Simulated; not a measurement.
Structure optimisation: cerium, fcc

These are results of DFT, r2SCAN, plane waves (500 eV) with PAW, scalar-relativistic, not measurements. The PAW files were generated under PBE, with cores re-solved for the functional.

k-point mesh 11×11×11, Fermi-Dirac smearing 0.1 eV, no spin polarisation. Cell and atoms relax.

Starting structure:

```yaml
crystal:
  lattice:
    - [0.00000, 2.58060, 2.58060]
    - [2.58060, 0.00000, 2.58060]
    - [2.58060, 2.58060, 0.00000]
  atoms:
    - { symbol: Ce, position: [0.00000, 0.00000, 0.00000] }
```

Q: The pressure at the start is -6.4 GPa. By how much does the volume change?

A: From 34.37 to 25.59 Å³ per atom, -25.5 %. The final cell has a = 4.678 Å.

Q: How much energy does the relaxation gain?

A: 225.4 meV per atom.

Spin polarisation is off here; a magnetic state may lie lower.

The f occupation was not exhaustively searched.

Semilocal functionals give the collapsed, α-like volume of cerium.

Run time: the r2SCAN relaxation behind this took 5.9 s on 4 threads (processor not recorded). The program was a development build.
